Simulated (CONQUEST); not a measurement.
C:

```xyz
16
Lattice="2.5221 0.0000 0.0000 0.0000 4.3684 0.0000 0.0000 0.0000 8.2371" Properties=species:S:1:pos:R:3 pbc="T T T"
C     0.0000    1.4561    1.2870
C     1.2611    3.6403    1.2870
C     0.0000    2.9123    5.4056
C     1.2611    0.7281    5.4056
C     0.0000    1.4561    2.8315
C     1.2611    3.6403    2.8315
C     0.0000    2.9123    6.9501
C     1.2611    0.7281    6.9501
C     0.0000    0.0000    0.7722
C     1.2611    2.1842    0.7722
C     0.0000    0.0000    4.8908
C     1.2611    2.1842    4.8908
C     0.0000    0.0000    3.3463
C     1.2611    2.1842    3.3463
C     0.0000    0.0000    7.4649
C     1.2611    2.1842    7.4649
```

This is a hexagonal form of diamond, not graphite.

* Program: CONQUEST 1.3
* Task: single point
* Functional: PBE
* Potentials or basis: PseudoDojo NC PBE, DZP, grid cutoff 120 Ha
* k mesh: 10 × 6 × 4
* Occupations: fermi-dirac, width 0.05 eV
* Spin: no spin polarisation

On this cell: pressure 7.7 GPa; largest force 0.332 eV/Å; band gap on the k mesh 4.56 eV.

The same run follows on a disturbed copy (atoms moved at random, drawn with an rms of 0.05 Å):

```
C
1.0
     2.52210    0.00000    0.00000
     0.00000    4.36841    0.00000
     0.00000    0.00000    8.23710
C
16
Direct
  0.00753 0.34357 0.15160
  0.50753 0.84357 0.15160
  0.01197 0.66925 0.65517
  0.51197 0.16925 0.65517
  0.48648 0.82454 0.34716
  0.98648 0.32454 0.34716
  0.48959 0.17008 0.84689
  0.98959 0.67008 0.84689
  0.00166 0.00087 0.08844
  0.50166 0.50087 0.08844
  0.00042 0.99515 0.60352
  0.50042 0.49515 0.60352
  0.00548 0.00901 0.41013
  0.50548 0.50901 0.41013
  0.49786 0.50238 0.90936
  0.99786 0.00238 0.90936
```

**Question.** What changes?

**Answer.** The energy moves by +61.3 meV/atom; pressure 10.2 GPa; largest force 4.176 eV/Å; band gap on the k mesh 3.83 eV.

Forces in eV/Å, atoms in the order of the input:
```
C   -0.846 -1.781  1.136
C   -0.846 -1.781  1.136
C   -1.336 -1.213  2.681
C   -1.336 -1.213  2.681
C    1.511  3.199 -0.782
C    1.511  3.199 -0.782
C    1.011 -0.149 -0.258
C    1.011 -0.149 -0.258
C    0.487  1.285  1.969
C    0.487  1.285  1.969
C    1.066  1.664 -3.679
C    1.066  1.664 -3.679
C   -1.274 -3.083  0.328
C   -1.274 -3.083  0.328
C   -0.618  0.081 -1.393
C   -0.618  0.081 -1.393
```

Stress tensor (GPa, compression positive):
```
 4.65 -0.31 -1.01
-0.31  8.30 -1.92
-1.01 -1.92 17.65
```

Caveats: the box holds several primitive cells, so bands are folded and the points are those of the box's own zone; the basis of atomic orbitals isn't converged, which shifts pressures, moduli and gaps.

A k mesh can miss the band edges.

Cost: of two timed runs behind this (PBE single point), the shorter took 6 min of wall time and the longer 6.8 min, on one thread of AMD EPYC 7B13 (Zen 3). Launch command: `OMP_NUM_THREADS=1 Conquest`. The hosts were shared, so the times are rough.
